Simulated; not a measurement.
Field gradients at the nuclei in CdHg2SO6

The cell is a computed structure from the Materials Project (it need not be an observed phase), taken as it stands.

```xyz
20
Lattice="6.8853 0.0000 0.0000 3.2817 6.6045 0.0000 2.9732 0.9921 6.8972" Properties=species:S:1:pos:R:3 pbc="T T T"
Cd    9.7684    6.5169    5.3493
Cd    3.3718    1.0797    1.5479
Hg    4.5929    3.1526    5.4008
Hg    5.0820    4.4196    1.5006
Hg    8.0582    3.1770    5.3967
Hg    8.5474    4.4440    1.4964
S     6.3324    6.3985    4.7927
S     6.8078    1.1981    2.1045
O     1.1042    0.9111    1.2251
O    12.0360    6.6855    5.6721
O     6.8135    5.4295    0.9393
O     7.5176    6.2699    5.7055
O     6.3267    2.1671    5.9579
O     9.8657    6.6379    3.0232
O     9.7794    4.2361    5.0567
O     3.2745    0.9587    3.8740
O     3.3609    3.3605    1.8405
O     7.0004    2.4547    2.8634
O     6.1399    5.1419    4.0338
O     5.6226    1.3267    1.1918
```

Atoms are numbered from 1 in the order listed; like atoms form one site, named after its first atom.

Computed with an electronic-structure code: DFT, PBE, plane waves and PAW, scalar-relativistic, 420 eV cutoff, Γ-centred 4×3×3 k-points, Fermi–Dirac smearing 0.02 eV.

Conventions: |V_zz| ≥ |V_yy| ≥ |V_xx|, η = (V_xx − V_yy)/V_zz, C_Q = eQV_zz/h.

²⁰¹Hg: I = 3/2, Q = 387.0 mb; ³³S: I = 3/2, Q = -69.40 mb; O-17: I = 5/2, Q = -25.58 mb. Q values from Pyykkö, Mol. Phys. 116, 1328 (2018).

| site | atoms (order as listed) | first shell | V_zz (10²¹ V/m²) | η | C_Q (MHz) |
| --- | --- | --- | --- | --- | --- |
| Cd | 1, 2 | 6 O at 2.29–2.49 Å | 3.88 | 0.51 | – |
| Hg3 | 3, 6 | 2 O at 2.04–2.07 Å, angle 173°; also 3 O at 2.87–3.04 Å | -47.0 | 0.10 | -440 |
| Hg4 | 4, 5 | 2 O at 2.05–2.08 Å, angle 174°; also 5 O at 2.84–3.19 Å | -45.7 | 0.30 | -427 |
| S | 7, 8 | 4 O at 1.48–1.50 Å | -1.01 | 0.38 | 1.69 |
| O9 | 9, 10 | 1 S at 1.50 Å, 1 Cd at 2.30 Å, angle 133°; also 2 Hg at 3.04–3.19 Å | 14.03 | 0.11 | -8.68 |
| O11 | 11, 13 | 2 Hg at 2.07–2.08 Å, 2 Cd at 2.34–2.49 Å | -9.78 | 0.70 | 6.05 |
| O12 | 12, 20 | 1 S at 1.50 Å, 1 Cd at 2.29 Å, angle 132°; also 2 Hg at 2.88–3.15 Å | 14.05 | 0.22 | -8.69 |
| O14 | 14, 16 | 1 S at 1.50 Å; also 1 Cd at 2.33 Å, 1 Hg at 2.98 Å | 13.79 | 0.24 | -8.53 |
| O15 | 15, 17 | 2 Hg at 2.04–2.05 Å, 1 Cd at 2.30 Å | -14.80 | 0.41 | 9.15 |
| O18 | 18, 19 | 1 S at 1.48 Å; also 3 Hg at 2.84–3.07 Å | 13.00 | 0.08 | -8.04 |

At Hg3 and Hg4 V_zz points along the line of its two bonds (within 2°) in each case. At O9 and O12 V_zz points along the shorter of its two bonds, to S (within 5°) in each case. At O14 and O18 V_zz points along its bond to S (within 4°) in each case.

Cd has no stable isotope with a ground-state quadrupole moment in the table, so no C_Q is given.

The largest force is 0.3 eV/Å, so the atoms aren't at the calculated equilibrium and relaxing them would move these values. Spin–orbit coupling is left out, which by the program's warning shifts gradients at and beside heavy atoms such as Hg by some per cent, and by up to a factor of two.

The run behind this (20 atoms in its input) took 85 s of wall time on one thread of Arm Neoverse V1. Command: `dft run input.yaml --threads 1 --pin off --max-ram 2560MiB --backend cpu --events-out ev --progress --plain --runs-dir out`. The host was shared with other jobs. The program was a development build.
